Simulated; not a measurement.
Choice of functional: RbCl

```xyz
2
Lattice="0.0000 3.2740 3.2740 3.2740 0.0000 3.2740 3.2740 3.2740 0.0000" Properties=species:S:1:pos:R:3 pbc="T T T"
Rb    0.0000    0.0000    0.0000
Cl    3.2740    3.2740    3.2740
```

Atoms are numbered in the order listed.

The cell is COD entry 8103714, as deposited and not checked against the literature; nothing was relaxed. It differs from other determinations.

One fixed cell is solved with several functionals by LAPW (all electrons), scalar-relativistically. A positive pressure means that the functional wants a larger cell.

The runs use a Γ-centred 6×6×6 k mesh, Fermi–Dirac smearing of 0.03 eV, basis error target 0.5 meV/atom, no spin polarisation.

(1) Order the settings by the pressure that they give at this fixed cell, lowest first.
A. r²SCAN
B. PBEsol
C. LDA
D. PBE

## Answers

(1) C (-1.41 GPa), B (-0.04 GPa), A (0.55 GPa), D (1.15 GPa).

Cost: 4 timed runs behind this (inputs of 2 atoms) took 4.1 to 6.3 s of wall time each, on one thread (processor not recorded). The program was a development build.
